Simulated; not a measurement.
Input and command of a calculation (plane waves; scalar-relativistic PAW potentials unless the input names others):

```yaml
crystal:
  lattice:
    - [2.5214425999, 0.0, 0.0]
    - [-1.2607212999, 2.1836333457, 0.0]
    - [0.0, 0.0, 3.9541996042]
  atoms:
    - { symbol: Co, position: [0.6666666667, 0.3333333333, 0.259861], spin: 1.93 }
    - { symbol: Co, position: [0.3333333333, 0.6666666667, 0.740139], spin: 1.93 }
basis:
  ecutwfc: "120 eV"
kpoints:
  mp_grid: { grid: [24, 24, 14] }
hamiltonian:
  xc: pbe
scf:
  occupations: { method: gaussian, width: 0.15 }
  max_iter: 75
output:
  forces: true
  eigenvalues: true
  stress: true
magnetization:
  spin_polarized: true
```

```bash
dft run input.yaml --threads 1 --pin off --max-ram 2560MiB --backend cpu --events-out ev --progress --plain --runs-dir out
```

Abridged log:
```
Basis set: ecut = 120 eV, 67 PW (Γ), exchange–correlation on 20×20×30 points (8 copies of the dense FFT grid, shifted against one another)
Bands: 23, of which v1, the nominal top of the filled ones, is band 17 counted from 1 (16 counted from 0)
Symmetry: 12 space group operations
k-points: 776 of 8064
SCF iter   1: F=—  HF=-9945.828796 eV  |F-HF|=—  |Δ(HF+E_count)|=         —  Δρ=1.34e0 (↑1.34e0 ↓8.89e-1) dr2=4.90e2  dr2_m=1.17e1  M=0.568 μB ∫|m|=0.579 μB  β_m=0.30  ethr=3.10e-3  ⟨swp⟩=1.0  Hψ=100888  notcnv=0
Mixer restart at iter 1: flushing history
SCF iter   2: F=—  HF=-9763.414609 eV  |F-HF|=—  |Δ(HF+E_count)|=    1.82e2  Δρ=8.45e-1 (↑8.45e-1 ↓5.21e-1) dr2=1.82e2  dr2_m=6.07e0  M=0.485 μB ∫|m|=0.489 μB  β_m=0.52  ethr=3.10e-3  ⟨swp⟩=3.0  Hψ=100986  notcnv=0  defer=1185
SCF iter   3: F=—  HF=-9666.562012 eV  |F-HF|=—  |Δ(HF+E_count)|=    9.69e1  Δρ=8.87e-2 (↑5.59e-2 ↓8.87e-2) dr2=1.76e0  dr2_m=5.05e-1  M=0.092 μB ∫|m|=0.092 μB  β_m=0.76  ethr=3.10e-3  ⟨swp⟩=3.4  Hψ=104435  notcnv=0  defer=1228
SCF iter   4: F=—  HF=-9679.061945 eV  |F-HF|=—  |Δ(HF+E_count)|=    1.25e1  Δρ=6.39e-2 (↑5.65e-2 ↓6.39e-2) dr2=6.30e0  dr2_m=8.38e-3  M=0.017 μB ∫|m|=0.017 μB  β_m=0.62  ethr=3.10e-3  ⟨swp⟩=2.6  Hψ=83083  notcnv=0  defer=1496
SCF iter   5: F=—  HF=-9678.098795 eV  |F-HF|=—  |Δ(HF+E_count)|=   9.63e-1  Δρ=2.95e-2 (↑2.79e-2 ↓2.95e-2) dr2=6.35e-1  dr2_m=8.86e-4  M=0.009 μB ∫|m|=0.009 μB  β_m=0.81  ethr=3.10e-3  ⟨swp⟩=2.1  Hψ=69104  notcnv=0  defer=1681
SCF iter   6: F=—  HF=-9678.438645 eV  |F-HF|=—  |Δ(HF+E_count)|=   3.40e-1  Δρ=6.20e-3 (↑6.20e-3 ↓4.67e-3) dr2=8.48e-3  dr2_m=2.55e-4  M=0.004 μB ∫|m|=0.004 μB  β_m=0.87  ethr=1.87e-3  ⟨swp⟩=2.1  Hψ=58761  notcnv=0  defer=1669
SCF iter   7: F=—  HF=-9678.461070 eV  |F-HF|=—  |Δ(HF+E_count)|=   2.24e-2  Δρ=1.37e-3 (↑1.37e-3 ↓1.30e-3) dr2=7.52e-4  dr2_m=6.43e-7  M=0.002 μB ∫|m|=0.002 μB  β_m=0.91  ethr=2.50e-5  ⟨swp⟩=1.3  Hψ=44889  notcnv=0  defer=1616
SCF iter   8: F=—  HF=-9678.463019 eV  |F-HF|=—  |Δ(HF+E_count)|=   1.95e-3  Δρ=2.88e-4 (↑2.88e-4 ↓2.69e-4) dr2=5.34e-5  dr2_m=2.91e-8  M=0.001 μB ∫|m|=0.002 μB  β_m=0.96  ethr=2.21e-6  ⟨swp⟩=2.4  Hψ=50871  notcnv=0  defer=1616
SCF iter   9: F=—  HF=-9678.441098 eV  |F-HF|=—  |Δ(HF+E_count)|=   2.19e-2  Δρ=2.89e-4 (↑2.31e-4 ↓2.89e-4) dr2=4.40e-5  dr2_m=4.80e-7  M=0.000 μB ∫|m|=0.000 μB  β_m=0.98  ethr=1.57e-7  ⟨swp⟩=2.0  Hψ=61768  notcnv=0  defer=1616
SCF iter  10: F=—  HF=-9678.441117 eV  |F-HF|=—  |Δ(HF+E_count)|=   1.84e-5  Δρ=1.47e-4 (↑1.09e-4 ↓1.47e-4) dr2=9.81e-6  dr2_m=1.62e-7  M=0.000 μB ∫|m|=0.000 μB  β_m=0.99  ethr=1.29e-7  ⟨swp⟩=1.0  Hψ=35698  notcnv=0  defer=1616
SCF iter  11: F=—  HF=-9678.441117 eV  |F-HF|=—  |Δ(HF+E_count)|=   4.63e-7  Δρ=1.21e-5 (↑7.87e-6 ↓1.21e-5) dr2=5.85e-8  dr2_m=2.87e-9  M=0.000 μB ∫|m|=0.000 μB  β_m=0.99  ethr=2.88e-8  ⟨swp⟩=2.2  Hψ=48019  notcnv=0  defer=1616
SCF iter  12: F=—  HF=-9678.441117 eV  |F-HF|=—  |Δ(HF+E_count)|=   3.30e-8  Δρ=2.01e-6 (↑1.20e-6 ↓2.01e-6) dr2=1.50e-9  dr2_m=1.06e-10  M=0.000 μB ∫|m|=0.000 μB  β_m=1.00  ethr=1.72e-10  ⟨swp⟩=2.2  Hψ=49912  notcnv=0  defer=1616
SCF iter  13: F=-9678.441117 eV  HF=-9678.441117 eV  |F-HF|=6.91e-11  |Δ(HF+E_count)|=  8.82e-10  Δρ=5.12e-7 (↑4.06e-7 ↓5.12e-7) dr2=1.39e-10  dr2_m=1.79e-12  M=0.000 μB ∫|m|=0.000 μB  ethr=4.41e-12  ⟨swp⟩=4.6  Hψ=123114  notcnv=0
SCF 1 converged in 13 iterations: F = -9678.441117 eV  dr2 = 1.39e-10
WARN: the starting moments were not kept: the SCF closed with an absolute magnetisation of 1.3e-6 μB, where they sum to 3.86 μB in size (2 sites). That is at most 0.1 of that sum. Measured as dr2_m measures the in/out step, that magnetisation stands 5.3e-13 eV from none, at or under the dr2_threshold of 1.0e-7 eV: it is no larger than a step whose dr2_m would equal this threshold. The system may hold no moment; this SCF shows only that its start led to no more than that. To try another start: raise the starting moments (crystal.atoms[].spin, magnetization.per_species, magnetization.initial_mag ...
SCF converged after 13 iterations
Magnetization: 0.0000 μB (17.0000 up, 17.0000 down)
Absolute magnetization: 0.0000 μB (∫|ρ↑−ρ↓|, with the PAW one-centre terms)
Spin contamination: 0.0000 ħ² per cell (⟨S²⟩ above its minimum at these occupations)
Per-site moments (μB) at R_I (Å): [(5.09924940e-7, 0.98706193), (5.09924940e-7, 0.98706193)]
Free energy (F): -9678.441117 eV
Harris-Foulkes:  -9678.441117 eV  (|F-HF|=6.91e-11)
Internal energy: -9678.420343 eV  (E = F + TS)
E sigma→0 (E₀):  -9678.430730 eV
Entropy (-TS):   -0.020774 eV (-10.387 meV/atom)
Fermi energy:    19.444597 eV
--- Forces (eV/Å), atoms counted from 1 ---
  atom   1  Co     0.00000000     0.00000000    28.87121438
  atom   2  Co     0.00000000     0.00000000   -28.87121438
--- Stress (GPa, compression-positive) ---
     -315.986146       0.000000       0.000000
        0.000000    -315.986146       0.000000
        0.000000       0.000000    -596.511640
  P = ⅓ Tr σ = -409.4946 GPa (-4094.946 kbar)
```

Question: What should be changed?

Answer: The fault is a cutoff far too low (basis.ecutwfc: 420 → "120 eV", the first being the value of the sound run). Setting it back cures it. The log, from which this was withheld above, says: «Warning: basis.ecutwfc = 120 eV is below the records' recommended 420 eV, and the density's cutoff is lower with it unless basis.ecutrho_ratio is high enough to keep the records' density cutoff: compare with a run at a higher cutoff» The run converged all the same, with an energy at zero smearing 286.9 eV/atom above the reference's, pressure -409.49 GPa, largest force 28.871 eV/Å, no gap on the mesh, so convergence alone doesn't show that an input is right. A reference run from the same start on usual settings converged with pressure 0.67 GPa, largest force 0.620 eV/Å, no gap on the mesh.

The run took 20 s on 1 thread of Intel(R) Xeon(R) Platinum 8488C (Sapphire Rapids), with other jobs on the host, peak memory 0.53 GiB.